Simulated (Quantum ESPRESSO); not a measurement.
# Cr2C (P-3m1) in Quantum ESPRESSO: reference runs

How does Cr2C come out in PBEsol? The cell is run as given and disturbed.

All numbers are computed with Quantum ESPRESSO 7.5; they aren't measurements. Logs are shortened: lines on timing, memory, paths and dates and some standing lists are left out, and cuts for length are marked.

## (1) Starting point

Symmetry: P-3m1, No. 164, trigonal system. The conventional cell has a = 2.816 Å, b = 2.816 Å, c = 4.231 Å, α = 90.00°, β = 90.00°, γ = 120.00°. Cr (site symmetry 3m) is surrounded by 3 C at 1.95 Å. C (site symmetry -3m) is surrounded by 6 Cr at 1.95 Å.

The cell comes from a database or a generator and needn't be the stable form of this composition.

## (2) Single point, PBEsol, collinear spin, ferromagnetic start

Input file pw.in:

```
&CONTROL
  calculation = 'scf'
  prefix = 'pwscf'
  outdir = './tmp'
  pseudo_dir = './pseudo'
  tprnfor = .true.
  tstress = .true.
  disk_io = 'low'
/
&SYSTEM
  ibrav = 0
  celldm(1) = 8
  nat = 3
  ntyp = 2
  ecutwfc = 45
  ecutrho = 360
  nbnd = 27
  occupations = 'smearing'
  smearing = 'fd'
  degauss = 0.00367493
  nspin = 2
  starting_magnetization(1) = 0.2143
  starting_magnetization(2) = 0
/
&ELECTRONS
  conv_thr = 6d-10
  electron_maxstep = 120
  mixing_beta = 0.3
/
ATOMIC_SPECIES
Cr    51.9961 cr_pbesol_v1.5.uspp.F.UPF
C     12.0110 c_pbesol_v1.2.uspp.F.UPF
CELL_PARAMETERS alat
  0.6650740347443   0.0000000000000   0.0000000000000
 -0.3325370173722   0.5759710094892   0.0000000000000
  0.0000000000000   0.0000000000000   0.9994090549507
ATOMIC_POSITIONS crystal
Cr     0.3333333333    0.6666666667    0.7532927000
Cr     0.6666666667    0.3333333333    0.2467073000
C      0.0000000000    0.0000000000    0.5000000000
K_POINTS automatic
11 11 6 0 0 0
```

Input file pp_density.in:

```
&INPUTPP
  prefix = 'pwscf'
  outdir = './tmp'
  filplot = 'density.dat'
  plot_num = 0
/
&PLOT
  nfile = 1
  filepp(1) = 'density.dat'
  iflag = 3
  output_format = 6
  fileout = 'density.cube'
/
```

Input file pp_potential.in:

```
&INPUTPP
  prefix = 'pwscf'
  outdir = './tmp'
  filplot = 'potential.dat'
  plot_num = 11
/
&PLOT
  nfile = 1
  filepp(1) = 'potential.dat'
  iflag = 3
  output_format = 6
  fileout = 'potential.cube'
/
```

Input file pp_spin.in:

```
&INPUTPP
  prefix = 'pwscf'
  outdir = './tmp'
  filplot = 'spin.dat'
  plot_num = 6
/
&PLOT
  nfile = 1
  filepp(1) = 'spin.dat'
  iflag = 3
  output_format = 6
  fileout = 'spin.cube'
/
```

Potentials or basis: GBRV 1.5 PBEsol.

Started as:

```console
$ OMP_NUM_THREADS=1 mpirun -n 2 pw.x -nk 2 -in pw.in > pw.out
$ OMP_NUM_THREADS=1 mpirun -n 1 pp.x -in pp_density.in > pp_density.out
$ OMP_NUM_THREADS=1 mpirun -n 1 pp.x -in pp_potential.in > pp_potential.out
$ OMP_NUM_THREADS=1 mpirun -n 1 pp.x -in pp_spin.in > pp_spin.out
```

pw.out:

```text
This program is part of the open-source Quantum ESPRESSO suite
     for quantum simulation of materials; please cite
         "P. Giannozzi et al., J. Phys.:Condens. Matter 21 395502 (2009);
         "P. Giannozzi et al., J. Phys.:Condens. Matter 29 465901 (2017);
         "P. Giannozzi et al., J. Chem. Phys. 152 154105 (2020);
     in publications or presentations arising from this work. More details at

     Message from routine setup:
     using ibrav=0 with symmetry is DISCOURAGED, use correct ibrav instead

     K-points division:     npool     =       2
     Subspace diagonalization in iterative solution of the eigenvalue problem:
     a serial algorithm will be used

     G-vector sticks info
     --------------------
     sticks:   dense  smooth     PW     G-vecs:    dense   smooth      PW
     Sum         703     349    109                22519     8003    1423

     Using Slab Decomposition

     bravais-lattice index     =            0
     lattice parameter (alat)  =       8.0000  a.u.
     unit-cell volume          =     196.0125 (a.u.)^3
     number of atoms/cell      =            3
     number of atomic types    =            2
     number of electrons       =        32.00
     number of Kohn-Sham states=           27
     kinetic-energy cutoff     =      45.0000  Ry
     charge density cutoff     =     360.0000  Ry
     scf convergence threshold =      6.0E-10
     mixing beta               =       0.3000
     number of iterations used =            8  plain     mixing
     Exchange-correlation= SLA  PW   PSX  PSC
                           (   1   4  10   8   0   0   0)

     celldm(1)=   8.000000  celldm(2)=   0.000000  celldm(3)=   0.000000
     celldm(4)=   0.000000  celldm(5)=   0.000000  celldm(6)=   0.000000

     crystal axes: (cart. coord. in units of alat)
               a(1) = (   0.665074   0.000000   0.000000 )
               a(2) = (  -0.332537   0.575971   0.000000 )
               a(3) = (   0.000000   0.000000   0.999409 )

     reciprocal axes: (cart. coord. in units 2 pi/alat)
               b(1) = (  1.503592  0.868099 -0.000000 )
               b(2) = (  0.000000  1.736198  0.000000 )
               b(3) = (  0.000000 -0.000000  1.000591 )

     PseudoPot. # 1 for Cr read from file:
     cr_pbesol_v1.5.uspp.F.UPF
     Pseudo is Ultrasoft + core correction, Zval = 14.0
     Generated by new atomic code, or converted to UPF format
     Using radial grid of  857 points,  6 beta functions with:
                l(1) =   0
                l(2) =   0
                l(3) =   1
                l(4) =   1
                l(5) =   2
                l(6) =   2
     Q(r) pseudized with  8 coefficients,  rinner =    0.950   0.950   0.950
                                                       0.950   0.950

     PseudoPot. # 2 for C  read from file:
     c_pbesol_v1.2.uspp.F.UPF
     Pseudo is Ultrasoft + core correction, Zval =  4.0
     Generated by new atomic code, or converted to UPF format
     Using radial grid of  721 points,  4 beta functions with:
                l(1) =   0
                l(2) =   0
                l(3) =   1
                l(4) =   1
     Q(r) pseudized with  8 coefficients,  rinner =    1.100   1.100   1.100

     atomic species   valence    mass     pseudopotential
     Cr               14.00    51.99610     Cr( 1.00)
     C                 4.00    12.01100     C ( 1.00)

     Starting magnetic structure
     atomic species   magnetization
     Cr              0.214
     C               0.000

     12 Sym. Ops., with inversion, found

   Cartesian axes

     site n.     atom                  positions (alat units)
         1        Cr     tau(   1) = (  -0.0000000   0.3839807   0.7528475  )
         2        Cr     tau(   2) = (   0.3325370   0.1919903   0.2465615  )
         3        C      tau(   3) = (   0.0000000   0.0000000   0.4997045  )

     number of k points=    84  Fermi-Dirac smearing, width (Ry)=  0.0037
                       cart. coord. in units 2pi/alat
        k(    1) = (   0.0000000   0.0000000   0.0000000), wk =   0.0013774
        k(    2) = (   0.0000000   0.0000000   0.1667652), wk =   0.0027548
        k(    3) = (   0.0000000   0.0000000   0.3335304), wk =   0.0027548
        k(    4) = (   0.0000000   0.0000000  -0.5002956), wk =   0.0013774
        k(    5) = (   0.0000000   0.1578362   0.0000000), wk =   0.0082645
        k(    6) = (   0.0000000   0.1578362   0.1667652), wk =   0.0082645
[... 76 lines left out ...]
        k(   83) = (  -0.2733804   0.7891811  -0.1667652), wk =   0.0165289
        k(   84) = (  -0.2733804   0.7891811  -0.3335304), wk =   0.0165289

     Dense  grid:    22519 G-vectors     FFT dimensions: (  36,  36,  50)

     Smooth grid:     8003 G-vectors     FFT dimensions: (  24,  24,  36)

     Check: negative core charge=   -0.000011
     Generating pointlists ...
     new r_m :   0.1897 (alat units)  1.5177 (a.u.) for type    1
     new r_m :   0.1897 (alat units)  1.5177 (a.u.) for type    2

     Initial potential from superposition of free atoms

     starting charge      29.9999, renormalised to      32.0000

     negative rho (up, down):  9.305E-04 5.949E-04
     Starting wfcs are   24 randomized atomic wfcs +    3 random wfcs

     Self-consistent Calculation

     iteration #  1     ecut=    45.00 Ry     beta= 0.30
     Davidson diagonalization with overlap
     ethr =  1.00E-02,  avg # of iterations =  5.6

     negative rho (up, down):  1.237E-03 1.340E-03

     total energy              =    -361.15036848 Ry
     estimated scf accuracy    <       5.59884097 Ry

     total magnetization       =     1.62 Bohr mag/cell
     absolute magnetization    =     1.75 Bohr mag/cell

     iteration #  2     ecut=    45.00 Ry     beta= 0.30
     Davidson diagonalization with overlap
     ethr =  1.00E-02,  avg # of iterations =  2.0

     negative rho (up, down):  7.831E-04 1.508E-03

     total energy              =    -362.16269366 Ry
     estimated scf accuracy    <       0.34541414 Ry

     total magnetization       =     2.23 Bohr mag/cell
     absolute magnetization    =     2.58 Bohr mag/cell

     iteration #  3     ecut=    45.00 Ry     beta= 0.30
     Davidson diagonalization with overlap
     ethr =  1.08E-03,  avg # of iterations =  1.6

     negative rho (up, down):  5.331E-04 1.699E-03
[... 136 lines left out ...]
     total magnetization       =    -0.00 Bohr mag/cell
     absolute magnetization    =     0.00 Bohr mag/cell

     iteration # 15     ecut=    45.00 Ry     beta= 0.30
     Davidson diagonalization with overlap
     ethr =  1.41E-11,  avg # of iterations =  2.0

     negative rho (up, down):  8.901E-04 8.902E-04

     total energy              =    -362.28207474 Ry
     estimated scf accuracy    <          2.2E-09 Ry

     total magnetization       =     0.00 Bohr mag/cell
     absolute magnetization    =     0.00 Bohr mag/cell

     iteration # 16     ecut=    45.00 Ry     beta= 0.30
     Davidson diagonalization with overlap
     ethr =  6.86E-12,  avg # of iterations =  1.6

     negative rho (up, down):  8.902E-04 8.902E-04

     Magnetic moment per site  (integrated on atomic sphere of radius R)
     atom   1 (R=0.190)  charge= 10.8563  magn=  0.0000
     atom   2 (R=0.190)  charge= 10.8563  magn=  0.0000
     atom   3 (R=0.190)  charge=  3.1003  magn= -0.0000

     End of self-consistent calculation

     Number of k-points >= 100: set verbosity='high' to print the bands.

     the Fermi energy is    18.0631 ev

!    total energy              =    -362.28207474 Ry
     estimated scf accuracy    <          1.3E-10 Ry
     smearing contrib. (-TS)   =      -0.00122562 Ry
     internal energy E=F+TS    =    -362.28084913 Ry

     The total energy is F=E-TS. E is the sum of the following terms:
     one-electron contribution =    -124.28502466 Ry
     hartree contribution      =      80.00696331 Ry
     xc contribution           =     -48.08708238 Ry
     ewald contribution        =    -269.91570540 Ry

     total magnetization       =     0.00 Bohr mag/cell
     absolute magnetization    =     0.00 Bohr mag/cell

     convergence has been achieved in  16 iterations

     negative rho (up, down):  8.902E-04 8.902E-04

     Forces acting on atoms (cartesian axes, Ry/au):

     atom    1 type  1   force =    -0.00000000   -0.00000000   -0.00782929
     atom    2 type  1   force =     0.00000000    0.00000000    0.00782929
     atom    3 type  2   force =     0.00000000    0.00000000    0.00000000

     Total force =     0.011072     Total SCF correction =     0.000012

     Computing stress (Cartesian axis) and pressure

     negative rho (up, down):  8.902E-04 8.902E-04
          total   stress  (Ry/bohr**3)                   (kbar)     P=      -52.95
  -0.00038286  -0.00000000   0.00000000          -56.32       -0.00        0.00
  -0.00000000  -0.00038286   0.00000000           -0.00      -56.32        0.00
   0.00000000   0.00000000  -0.00031410            0.00        0.00      -46.21

=------------------------------------------------------------------------------=
   JOB DONE.
=------------------------------------------------------------------------------=
```

Run time: 63 s. Hardware: 2 MPI ranks of Arm Neoverse V1, shared host; peak memory 0.24 GiB.

Results:

```yaml
Free_energy: -4929.0987 eV
Pressure: -5.3 GPa
Largest_force: 0.201 eV/Å
Band_gap_on_the_k_mesh: none (metal or under the smearing width)
Net_moment: 0.00 μB per cell
Absolute_moment: 0.00 μB per cell
Valence_electrons_inside_the_program's_atomic_spheres: Cr 10.86; C 3.10
```

Forces in eV/Å, atoms in the order of the input:
```
Cr   0.000  0.000 -0.201
Cr   0.000  0.000  0.201
C    0.000  0.000  0.000
```

Caveat: the starting moments collapsed, and a magnetic state may lie lower.

## (3) Single point, PBEsol, collinear spin, ferromagnetic start (atoms moved at random, drawn with an rms of 0.05 Å)

Input file pw.in:

```
&CONTROL
  calculation = 'scf'
  prefix = 'pwscf'
  outdir = './tmp'
  pseudo_dir = './pseudo'
  tprnfor = .true.
  tstress = .true.
  disk_io = 'nowf'
/
&SYSTEM
  ibrav = 0
  nat = 3
  ntyp = 2
  ecutwfc = 45
  ecutrho = 360
  nbnd = 27
  occupations = 'smearing'
  smearing = 'fd'
  degauss = 0.00367493
  nspin = 2
  starting_magnetization(1) = 0.2143
  starting_magnetization(2) = 0
/
&ELECTRONS
  conv_thr = 6d-10
  electron_maxstep = 120
  mixing_beta = 0.3
/
ATOMIC_SPECIES
Cr    51.9961 cr_pbesol_v1.5.uspp.F.UPF
C     12.0110 c_pbesol_v1.2.uspp.F.UPF
CELL_PARAMETERS angstrom
   2.8155361820    0.0000000000    0.0000000000
  -1.4077680910    2.4383258589    0.0000000000
   0.0000000000    0.0000000000    4.2309159700
ATOMIC_POSITIONS crystal
Cr     0.3386300000    0.6615220000    0.7629370000
Cr     0.6638290000    0.3301090000    0.2481170000
C      0.0048760000   -0.0002900000    0.4930530000
K_POINTS automatic
11 11 6 0 0 0
```

Potentials or basis: GBRV 1.5 PBEsol.

Started as:

```console
$ OMP_NUM_THREADS=1 mpirun -n 2 pw.x -nk 2 -in pw.in > pw.out
```

Run time: 5.3 min. Hardware: 2 MPI ranks of Arm Neoverse V1, shared host; peak memory 0.48 GiB.

It converged, with:

```yaml
Free_energy: -4929.0561 eV
Pressure: -6.7 GPa
Largest_force: 1.121 eV/Å
Band_gap_on_the_k_mesh: none (metal or under the smearing width)
Net_moment: 0.00 μB per cell
Absolute_moment: 0.00 μB per cell
Valence_electrons_inside_the_program's_atomic_spheres: Cr 10.74, 10.76; C 2.98
```

Forces on the atoms (eV/Å):
```
Cr  -0.093  0.099 -1.113
Cr   0.212  0.074  0.197
C   -0.119 -0.173  0.916
```

Stress tensor (GPa, compression positive):
```
-7.07  0.47 -1.41
 0.47 -7.15  0.15
-1.41  0.15 -5.90
```

Levels at points of the mesh, in eV from the Fermi level:
Spin up:
```tsv
k point	band 12	band 13	band 14	band 15	band 16	band 17	band 18	band 19	band 20	band 21
(0.00, 0.00, 0.00)	-3.84	-2.49	-0.95	-0.93	-0.81	-0.72	-0.68	0.26	0.40	2.38
(0.00, 0.00, -0.50)	-4.10	-2.08	-1.48	-1.46	-1.43	0.39	0.42	0.70	0.72	4.31
```
Spin down:
| k point | band 13 | band 14 | band 15 | band 16 | band 17 | band 18 | band 19 | band 20 |
| --- | --- | --- | --- | --- | --- | --- | --- | --- |
| (0.00, 0.00, 0.00) | -2.49 | -0.95 | -0.93 | -0.81 | -0.72 | -0.68 | 0.26 | 0.40 |
| (0.00, 0.00, -0.50) | -2.08 | -1.48 | -1.46 | -1.43 | 0.39 | 0.42 | 0.70 | 0.72 |

Caveat: the starting moments collapsed, and a magnetic state may lie lower.
